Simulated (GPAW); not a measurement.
Here is a GPAW 26.7.0 calculation.

The input run.py:

```python
from ase import Atoms
from ase.eos import EquationOfState
from ase.io import Trajectory
from ase.units import GPa
from gpaw import GPAW, PW

atoms = Atoms(['Ta', 'Ta', 'O', 'O', 'O', 'O'],
              cell=[[5.007146, 0.0, 0.0],
                    [0.0, 5.007146, 0.0],
                    [0.0, 0.0, 2.876101]],
              scaled_positions=[[0.5, 0.5, 0.0],
                                [0.0, 0.0, 0.5],
                                [0.785276, 0.785276, 0.0],
                                [0.214724, 0.214724, 0.0],
                                [0.285276, 0.714724, 0.5],
                                [0.714724, 0.285276, 0.5]],
              pbc=True)

traj = Trajectory('eos.traj', 'w')
volumes, energies = [], []
for x in [0.94, 0.96, 0.98, 1.0, 1.02, 1.04, 1.06]:
    a = atoms.copy()
    a.set_cell(atoms.cell * x**(1 / 3), scale_atoms=True)
    calc = GPAW(mode=PW(800),
                xc='LDA',
                kpts={'size': (4, 4, 6), 'gamma': True},
                occupations={'name': 'fermi-dirac', 'width': 0.05},
                nbands=45,
                convergence={'density': 1e-05, 'energy': 1e-05},
                maxiter=150,
                txt=f'eos-{x:.2f}.txt')
    a.calc = calc
    energies.append(a.get_potential_energy(force_consistent=True))
    volumes.append(a.get_volume())
    p = -a.get_stress()[:3].mean() / GPa
    calc.write(f'eos-{x:.2f}.gpw')
    traj.write(a)
    print(f'{x:.2f} {volumes[-1]:10.4f} A^3 {energies[-1]:14.6f} eV {p:9.3f} GPa', flush=True)

v0, e0, B = EquationOfState(volumes, energies, eos='birchmurnaghan').fit()
print(f'V0 = {v0:.4f} A^3, E0 = {e0:.6f} eV, B0 = {B / GPa:.2f} GPa')
```

Potentials or basis: the program's PAW data sets (release 1.2.1) made for this functional, pw.

The run is started by

```sh
$ OMP_NUM_THREADS=1 python run.py
```

What does it give for the bulk modulus at fixed shape and positions?

293 GPa.

What does it give for the pressure derivative of the bulk modulus?

4.4.

Predict the equilibrium volume.

11.36 Å³/atom.

Energy against volume, from the lowest point:
```
volume (Å³/atom)  energy (meV/atom)
          11.297               0.00
          11.537               2.00
          11.778              12.57
          12.018              30.76
          12.258              55.80
          12.499              86.92
          12.739             123.45
```

Caveat: the k mesh is coarse (spacing up to 0.36 Å⁻¹), so the values aren't converged; the cell was scaled at fixed shape and fractional positions, which overstates the stiffness of a crystal with free parameters, most of all of layers and chains. Spin-orbit coupling is left out, which matters for the levels of Ta.

Timing: the LDA equation of state behind this (6 atoms in its input) took 21 min of wall time on one thread of Intel Xeon at 2.5 GHz (Skylake/Cascade Lake). The host was shared, so the time is rough.
